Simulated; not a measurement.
AgI, DFT, PBEsol, PAW with the program's default frozen-core files, scalar-relativistic, run on 1 thread of Intel(R) Xeon(R) 6975P-C (Granite Rapids) on a shared host.

The cell is COD entry 1509386, as deposited and not checked against the literature; nothing was relaxed. The listed cell was then made from it by scaling, straining or moving an atom.

Command: `dft run input.yaml --threads 1 --pin off --max-ram 3072MiB --backend cpu --events-out ev --progress --plain --runs-dir out`

```yaml
crystal:
  lattice:
    - [0.0, 3.0335, 2.97283]
    - [3.0335, 0.0, 2.97283]
    - [3.0335, 3.0335, 0.0]
  atoms:
    - { symbol: Ag, position: [0.0, 0.0, 0.0] }
    - { symbol: I, position: [0.5, 0.5, 0.5] }
kpoints:
  mp_grid: { grid: [8, 8, 8] }
scf:
  occupations: { method: fermi_dirac, width: 0.02 }
hamiltonian:
  xc: pbesol
  pseudopotentials: { kind: paw }
output:
  forces: true
  stress: true
  eigenvalues: true
  efg: { contact_densities: true }
```

How large is the problem that the program sets up?

59 irreducible k-points, 1065 plane waves at Γ, 22 bands.

Estimate the wall time and the peak memory.

3.2 s of wall time for 6 SCF iterations, with a peak of 0.47 GiB. Times on shared machines scatter by tens of per cent.

And the same cell and mesh by crystal-made all-electron datasets, asked for forces, stress, eigenvalues, efg, on the same hardware?

5.3 s, peak memory 0.54 GiB.
